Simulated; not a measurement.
Crystal: K.

```
CELL_PARAMETERS angstrom
4.31044 0.00000 0.00000
0.00000 4.31044 0.00000
0.00000 0.00000 4.31044
ATOMIC_POSITIONS crystal
K 0.00000 0.00000 0.00000
```

This isn't the form of K at room conditions, which is bcc.

* Program: an electronic-structure code
* Task: single point
* Functional: PBE
* Potentials or basis: all-electron LAPW, scalar-relativistic
* Cutoff: 66 eV (chosen from the basis error)
* Basis error allowed: 0.001 eV/atom
* k mesh: 6 × 6 × 6
* Occupations: fermi-dirac, width 0.05 eV
* Spin: no spin polarisation

On this cell: pressure 0.0 GPa; band gap on the k mesh none (metal or under the smearing width).

The same run follows on a disturbed copy (cell strained at random at fixed volume):

```xyz
1
Lattice="4.2842 0.0663 -0.0631 0.0663 4.3105 -0.0386 -0.0631 -0.0386 4.3390" Properties=species:S:1:pos:R:3 pbc="T T T"
K    -0.0209    0.0001    0.0119
```

Problem. What changes?

Solution. The energy (extrapolated to zero smearing) moves by -1.8 meV/atom; pressure 0.0 GPa; band gap on the k mesh none (metal or under the smearing width).

Stress tensor (GPa, compression positive):
```
 0.03  0.08 -0.08
 0.08 -0.03 -0.04
-0.08 -0.04 -0.09
```

The energy falls, though the first cell shows no forces: that form is unstable against this distortion, unless noise or another electronic state is at work.

Time and hardware: of two timed runs behind this (PBE single point), the shorter took 1 s of wall time and the longer 3.8 s, on one thread of Arm Neoverse V1. Launch command: `dft run input.yaml --threads 1 --pin off --max-ram 3072MiB --backend cpu --events-out ev --progress --plain --runs-dir out`. The hosts were shared, so the times are rough. The program was a development build.
